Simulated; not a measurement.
The cell comes from COD entry 1011371, which wasn't checked; take it as a given geometry.

An input for PIr2: DFT, PBE, all-electron LAPW, scalar-relativistic.

```yaml
crystal:
  lattice:
    - [0.0, 2.7675, 2.7675]
    - [2.7675, 0.0, 2.7675]
    - [2.7675, 2.7675, 0.0]
  atoms:
    - { symbol: P, position: [0.0, 0.0, 0.0] }
    - { symbol: Ir, position: [0.25, 0.25, 0.25] }
    - { symbol: Ir, position: [0.75, 0.75, 0.75] }
kpoints:
  mp_grid: { grid: [11, 11, 11] }
  band_path:
    path:
      - [0.0, 0.0, 0.0]
      - [0.5, 0.0, 0.5]
      - [0.625, 0.25, 0.625]
      - [0.375, 0.375, 0.75]
      - [0.0, 0.0, 0.0]
      - [0.5, 0.5, 0.5]
      - [0.5, 0.25, 0.75]
      - [0.5, 0.0, 0.5]
    npoints: 8
scf:
  occupations: { method: fermi_dirac, width: 0.05 }
hamiltonian:
  xc: pbe
  pseudopotentials: { kind: all_electron, lapw: { basis_error: 0.0005 } }
output:
  forces: true
  stress: true
  eigenvalues: true
  populations: true
  dos: { projected: true, de: 0.2, e_range: [-14, 8] }
```

Set-up and iterations as logged by the program (the results part is left out, to be predicted):

```
P: projections on atomic orbitals take those of the free atom 1s2 2s2 2p6 3s2 3p3, of charge +0.00 (hamiltonian.pseudopotentials.projection_atoms)
Ir: projections on atomic orbitals take those of the free atom 1s2 2s2 2p6 3s2 3p6 3d10 4s2 4p6 4d10 4f14 5s2 5p6 5d7 6s2, of charge +0.00 (hamiltonian.pseudopotentials.projection_atoms)
LAPW: plane waves up to 9.059 Å⁻¹, error target 5.0e-4 eV per atom; small_component_spin mean_spin; P in spheres of 1.054 Å, 13 of its electrons in bands, Dirac shells []; Ir in spheres of 1.343 Å, 41 of its electrons in bands, Dirac shells []
Engine: dft
Pseudopotentials: kind: all_electron
Pseudopotential: P, LAPW, valence charge 13, Koelling and Harmon's equation, gaussian nucleus
Pseudopotential: Ir, LAPW, valence charge 41, Koelling and Harmon's equation, gaussian nucleus
Functional definition: PBE
  parameter kappa = 0.804
  parameter beta = 0.06672455060314922
  exchange = pbe_x(kappa = kappa, mu = beta*pi^2/3)
  correlation = pbe_c(beta = beta)
Crystal: 3 atoms, lattice volume = 42.393 Å³
Basis set: ecut = 312.7020044892371 eV, 531 PW (Γ), exchange–correlation at level 2
Bands: 57, of which v1, the nominal top of the filled ones, is band 48 counted from 1 (47 counted from 0)
Symmetry: 48 space group operations
Space group: Fm-3m (ITA 225), of the structure as read, at distance tolerance 3.5e-5 Å
k-points: 56 of 1331
Non-local potential: P, projectors of the file, none
Non-local potential: Ir, projectors of the file, none
Initial density: superposition of atomic densities (chi_scale 0.1, normalization cell, long waves kept (reshape's long-wave potential 0.00 eV rms))
Initial wavefunctions: plane waves of lowest kinetic energy (no species holds an atomic orbital)
Functional: x = pbe(κ = 0.804, μ = 0.2195149727645171), c = pbe(β = 0.06672455060314922)
iter 1 solved again at ethr=2.62e-4 eV; its pass at ethr=1.00e-1 eV (dr2=2.49e-1 eV) is discarded
SCF iter   1: F=—  HF=-979362.238609 eV  |F-HF|=—  |Δ(HF+E_count)|=         —  Δρ=2.80e-2  dr2=2.50e-1  ethr=2.62e-4  ⟨swp⟩=2.8  Hψ=20145  notcnv=0
SCF iter   2: F=—  HF=-979362.157562 eV  |F-HF|=—  |Δ(HF+E_count)|=   8.10e-2  Δρ=1.86e-2  dr2=1.47e-1  ethr=2.62e-4  ⟨swp⟩=2.0  Hψ=9534  notcnv=0
SCF iter   3: F=—  HF=-979362.126598 eV  |F-HF|=—  |Δ(HF+E_count)|=   3.10e-2  Δρ=7.48e-3  dr2=4.00e-2  ethr=1.54e-4  ⟨swp⟩=2.0  Hψ=9557  notcnv=0
SCF iter   4: F=—  HF=-979362.112601 eV  |F-HF|=—  |Δ(HF+E_count)|=   1.40e-2  Δρ=5.25e-3  dr2=2.11e-2  ethr=4.21e-5  ⟨swp⟩=2.0  Hψ=9209  notcnv=0
SCF iter   5: F=—  HF=-979362.107311 eV  |F-HF|=—  |Δ(HF+E_count)|=         —  Δρ=2.32e-3  dr2=4.44e-3  ethr=2.22e-5  ⟨swp⟩=2.0  Hψ=9157  notcnv=0
the basis was enlarged: its passes take 1.3 MiB over the memory plan, 1 of 1 planned eigensolver slots
SCF iter   6: F=—  HF=-979362.106929 eV  |F-HF|=—  |Δ(HF+E_count)|=   3.82e-4  Δρ=1.05e-3  dr2=6.01e-4  ethr=4.67e-6  ⟨swp⟩=2.0  Hψ=9168  notcnv=0
SCF iter   7: F=—  HF=-979362.107021 eV  |F-HF|=—  |Δ(HF+E_count)|=   9.21e-5  Δρ=4.26e-4  dr2=6.85e-5  ethr=6.33e-7  ⟨swp⟩=2.6  Hψ=9197  notcnv=0
iter 8 solved again at ethr=3.51e-9 eV; its pass at ethr=7.21e-8 eV (dr2=3.33e-6 eV) is discarded
SCF iter   8: F=—  HF=-979362.107095 eV  |F-HF|=—  |Δ(HF+E_count)|=   7.38e-5  Δρ=1.02e-4  dr2=3.33e-6  ethr=3.51e-9  ⟨swp⟩=2.0  Hψ=15946  notcnv=0
SCF iter   9: F=—  HF=-979362.107099 eV  |F-HF|=—  |Δ(HF+E_count)|=   3.99e-6  Δρ=3.03e-5  dr2=1.87e-7  ethr=3.51e-9  ⟨swp⟩=3.0  Hψ=9584  notcnv=0
SCF iter  10: F=-979362.107099 eV  HF=-979362.107099 eV  |F-HF|=2.74e-8  |Δ(HF+E_count)|=   3.68e-7  Δρ=9.40e-6  dr2=2.05e-8  ethr=1.97e-10  ⟨swp⟩=3.0  Hψ=9596  notcnv=0
```

Spin polarisation is left out, and whether a magnetic state lies lower isn't shown here.

(1) What pressure will this run report?

(2) Is there a band gap?

Results:

(1) 8.25 GPa (positive in compression).

(2) none: with an odd electron count and no spin polarisation the bands can't all be full, a metal in this set-up (spin order or a larger cell could open a gap).

Time and hardware: the run behind this (3 atoms in its input) took 63 s of wall time on one thread (processor not recorded). The program was a development build.
